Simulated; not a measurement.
A plane-wave DFT run (scalar-relativistic PAW potentials unless the input names others): input and command.

```yaml
crystal:
  lattice:
    - [2.4650495082, 0.0, 0.0]
    - [-1.2325247541, 2.1347954957, 0.0]
    - [0.0, 0.0, 29.7694254249]
  atoms:
    - { symbol: C, position: [0.8131330173, 0.1868669827, 0.180404655] }
    - { symbol: C, position: [0.4797688034, 0.5202311966, 0.1804259686] }
    - { symbol: C, position: [0.5343128483, 0.4656871517, 0.2937428002] }
    - { symbol: C, position: [0.2009705902, -0.2009705902, 0.2937924607] }
    - { symbol: C, position: [0.2548300957, -0.2548300957, 0.4069814188] }
    - { symbol: C, position: [0.9214929571, 0.0785070429, 0.4070308611] }
basis:
  ecutwfc: 420
kpoints:
  mp_grid: { grid: [12, 12, 1], kspacing: 0.3 }
hamiltonian:
  xc: pbe
  dispersion: d3bj
scf:
  occupations: { method: gaussian, width: 0.05 }
  max_iter: 80
output:
  forces: true
  eigenvalues: true
  stress: true
efield:
  axis: 3
  dipole_correction: true
  ramp_width: 0.04
```

```bash
dft run input.yaml --threads 2 --pin off --max-ram 5120MiB --backend cpu --events-out ev --progress --plain --runs-dir out
```

Task: Will this input run?

Result: The program refuses it, because of a mesh typed together with a spacing (kpoints.mp_grid.kspacing: not typed → 0.3). Without that key it is accepted.

Abridged log:
```
Error: invalid value for `kpoints.mp_grid.kspacing`: mutually exclusive with `grid` — set one or the other
```